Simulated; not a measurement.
# GeSe under changes of volume

One of the cells (22.151 Å³/atom); the others are scaled copies at fixed shape and fractional positions:

```
Se Ge
1.0
     0.00000    2.80845    2.80845
     2.80845    0.00000    2.80845
     2.80845    2.80845    0.00000
Se Ge
1 1
Direct
  0.50000 0.50000 0.50000
  0.00000 0.00000 0.00000
```

Measurements of this composition are mostly on another form, of space group No. 62.

| Item | Value |
| --- | --- |
| Program | unnamed code |
| Functional | HSE06 |
| Potentials or basis | built-in PAW |
| Cutoff | 420 eV (not typed: the program's choice for these potentials) |
| k mesh | 6 × 6 × 6 |
| Occupations | fermi-dirac, width 0.05 eV |
| Spin | no spin polarisation |

```csv
volume (Å³/atom),energy over the lowest point (meV/atom),pressure (GPa),gap on the mesh (eV)
20.822,?,?,?
21.265,7.88,2.7,0.05
21.708,2.20,1.4,0.05
22.151,0.00,0.1,0.14
22.594,1.19,-1.1,0.23
23.037,5.60,-2.2,0.30
23.481,12.94,-3.2,0.37
```

Problem. What does the run at 20.822 Å³/atom give?

Solution. Energy over the lowest point 17.42 meV/atom; pressure 4.3 GPa; gap on the mesh 0.16 eV.

Worked out: A Birch-Murnaghan fit of order 3 (a polynomial in V^(-2/3)) to the other rows has its minimum at 22.21 Å³/atom with B0 = V·E''(V) = 60 GPa (rough, since the energies scatter). It gives 17.34 meV/atom at 20.822 Å³/atom, against the run's 17.42, and -dE/dV = 4.1 GPa, against 4.3.

Energies are extrapolated to zero smearing.

Caveats: the PAW data sets come from PBE, with cores solved anew for the run's functional, which leaves a small shift of forces and pressure; the thresholds are loose for stress.

A mesh can miss the band edges. Spin-orbit coupling on Ge, Se is left out.

Cost: 7 timed runs behind this (HSE06 single point; inputs of 2 atoms) took 14 to 21 s of wall time each (median 17 s), on one NVIDIA H100 GPU, with 2 threads of AMD EPYC 7R13 (Zen 3). The hosts were shared, and the program was a development build.
